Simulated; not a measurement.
## Piezoelectric tensor of BP at 7 GPa (stress–strain coefficients)

Computed with an electronic-structure code, DFT PBEsol, scalar-relativistic, plane waves, PAW. Plane waves to 420 eV; Γ-centred k mesh 12×12×6; fixed occupations. No spin polarisation.

The cell, relaxed at 7 GPa:
```yaml
crystal:
  lattice:
    - [3.13841, 0.00000, 0.00000]
    - [-1.56921, 2.71795, 0.00000]
    - [0.00000, 0.00000, 5.20939]
  atoms:
    - { symbol: B, position: [0.66667, 0.33333, 0.50059] }
    - { symbol: B, position: [0.33333, 0.66667, 0.00059] }
    - { symbol: P, position: [0.66667, 0.33333, 0.87441] }
    - { symbol: P, position: [0.33333, 0.66667, 0.37441] }
```

Other phases may be more stable at this pressure. The bands were filled as in an insulator; under compression the gap may have closed between mesh points.

(1) Give the relaxed-ion proper piezoelectric stress tensor e_iJ (C/m², Voigt columns xx yy zz yz xz xy).

(2) With the elastic constants (GPa, Voigt order)
```
452.9  83.7  44.4   0.0   0.0   0.0
 83.7 452.9  44.4   0.0   0.0   0.0
 44.4  44.4 513.3   0.0   0.0   0.0
  0.0   0.0   0.0 137.9   0.0   0.0
  0.0   0.0   0.0   0.0 137.9   0.0
  0.0   0.0   0.0   0.0   0.0 184.6
```
find the strain coefficients d = e·C⁻¹ (pC/N).

## Answers

(1)
```
x    0.000  0.000  0.000  0.000  0.122  0.000
y    0.000  0.000  0.000  0.122  0.000  0.000
z    0.156  0.156 -0.345  0.000  0.000  0.000
```
Signs follow the orientation of the cell as given.

(2)
```
x    0.00  0.00  0.00  0.00  0.88  0.00
y    0.00  0.00  0.00  0.88  0.00  0.00
z    0.35  0.35 -0.73  0.00  0.00  0.00
```

This wurtzite form isn't the usual stable structure of the compound at low pressure.

Cost: 1 run of about 3.3 core-minutes, on Intel Xeon Platinum 8488C (Sapphire Rapids) (shared hosts).